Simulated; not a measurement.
# ZrSe2: a single-point run

Aim: a sound single-point run of ZrSe2. The structure is shown as the input types it.

The COD entry's cell or inner coordinates are ideal or old and differ from later refinements, so a difference from it is no clean test against experiment.

Program: an electronic-structure code. Level of theory: density functional or hybrid calculation with the settings of its input, plane waves (as first typed). These are calculated values, not measurements.

4 further runs of the same task are left out: 1 for a known fault of the program, 3 that didn't finish.

## 1. Starting point

The structure is trigonal, space group P-3m1 (No. 164). Conventional cell: a = 3.789 Å, b = 3.789 Å, c = 6.181 Å, α = 90.00°, β = 90.00°, γ = 120.00°. Zr (site symmetry -3m) is surrounded by 6 Se at 2.69 Å. Se (site symmetry 3m) is surrounded by 3 Zr at 2.69 Å.

As a file:

```xyz
3
Lattice="3.7894 0.0000 0.0000 -1.8947 3.2817 0.0000 0.0000 0.0000 6.1807" Properties=species:S:1:pos:R:3 pbc="T T T"
Zr    0.0000    0.0000    0.0000
Se    0.0000    2.1878    1.5683
Se    1.8947    1.0939    4.6124
```

## 2. The calculation

File input.yaml:

```yaml
crystal:
  lattice:
    - [3.7893855136, 0.0, 0.0]
    - [-1.8946927568, 3.2817041195, 0.0]
    - [0.0, 0.0, 6.1806782015]
  atoms:
    - { symbol: Zr, position: [0.0, 0.0, 0.0] }
    - { symbol: Se, position: [0.3333333333, 0.6666666667, 0.253745324] }
    - { symbol: Se, position: [0.6666666667, 0.3333333333, 0.746254676] }
kpoints:
  mp_grid: { grid: [6, 6, 2] }
hamiltonian:
  xc: hse06
scf:
  occupations: { method: fixed }
  n_extra_bands: 4
  max_iter: 69
output:
  forces: true
  stress: true
  eigenvalues: true
basis:
  ecutrho_ratio: 1
```

Command:

```console
$ dft run input.yaml --threads 4 --pin off --max-ram 3686MiB --backend cpu --events-out ev --progress --plain --runs-dir out
```

What happens when this is run?

This run ends as converged, with warnings (cutoff below recommended, stress exchange threshold loose, stress scf threshold loose). Its log warns: «basis.ecutrho_ratio = 1 (ecutrho = 420 eV) is below the records' recommended 1680 eV»

Look at the input: basis.ecutrho_ratio is 1. The grid or cutoff for the density and potential is too coarse for the wavefunction basis: a density holds Fourier components up to twice the waves' wavevector.

The test: delete basis.ecutrho_ratio (the default then holds).

Of two timed runs behind this (inputs of 3 atoms), the shorter took 13 s of wall time and the longer 15 s, on 4 threads (processor not recorded). For example: HSE06 single point, 15 s. The program was a development build.
